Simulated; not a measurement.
## Relaxing MnHg

Level of theory: DFT PBEsol, scalar-relativistic, plane waves, PAW. (420 eV cutoff, 16×16×16 k-mesh, Gaussian smearing of 0.10 eV, collinear spin)

What was changed: uniaxial strain along c, with a, b and atoms relaxed: +2.0 %.

Spin-orbit coupling is left out, which matters for the bands and energies of heavy elements.

Command:

```bash
dft run input.yaml --threads 1 --pin off --max-ram 2560MiB --backend cpu --events-out ev --progress --plain --runs-dir out
```

Input:

```yaml
crystal:
  lattice:
    - [3.2233840508, 0.0, 0.0]
    - [0.0, 3.2233840508, 0.0]
    - [0.0, 0.0, 3.3043735998]
  atoms:
    - { symbol: Mn, position: [0.5, 0.5, 0.5], spin: 4.04 }
    - { symbol: Hg, position: [0.0, 0.0, 0.0] }
basis:
  ecutwfc: 420
kpoints:
  mp_grid: { grid: [16, 16, 16] }
hamiltonian:
  xc: pbesol
scf:
  occupations: { method: gaussian, width: 0.1 }
output:
  forces: true
  stress: true
  eigenvalues: true
  populations: true
magnetization:
  spin_polarized: true
relax:
  adjacent_minimum: "off"
  f_tol: 0.008
  max_steps: 40
  cell: { stress_tol: 0.015, fix: [c, angles] }
```

F is the free energy. Steps run on the plane waves of an earlier cell, but the last one, and at times one on the way, on a freshly chosen basis, so a repeated geometry can differ a little in energy. The held parts of the cell keep their stress, so P needn't end at zero.

Steps:

```
step F − F(1) (eV) largest force component (eV/Å) V (Å³/atom) P (GPa)
   1         0.0000                           0.000       17.167    -0.43
   2        -0.0003                           0.000       17.055     0.12
   3        -0.0003                           0.000       17.076     0.01
   4        -0.0002                           0.000       17.076     0.02
```

Relaxed structure:

```
CELL_PARAMETERS angstrom
3.21491 0.00000 0.00000
0.00000 3.21491 0.00000
0.00000 0.00000 3.30437
ATOMIC_POSITIONS crystal
Mn 0.50000 0.50000 0.50000
Hg 0.00000 0.00000 0.00000
```

It takes space group P4/mmm (No. 123, tetragonal). Conventional cell: a = 3.215 Å, b = 3.215 Å, c = 3.304 Å, α = 90.00°, β = 90.00°, γ = 90.00°. Around Mn (site symmetry 4/mmm) lie 8 Hg at 2.81 Å and 6 Mn at 3.21 to 3.30 Å. Hg (site symmetry 4/mmm) is surrounded by 8 Mn at 2.81 Å and 6 Hg at 3.21 to 3.30 Å.

The run converged. The run took 2.9 min on 1 thread of Arm Neoverse V1, on a shared host, peak memory 0.75 GiB.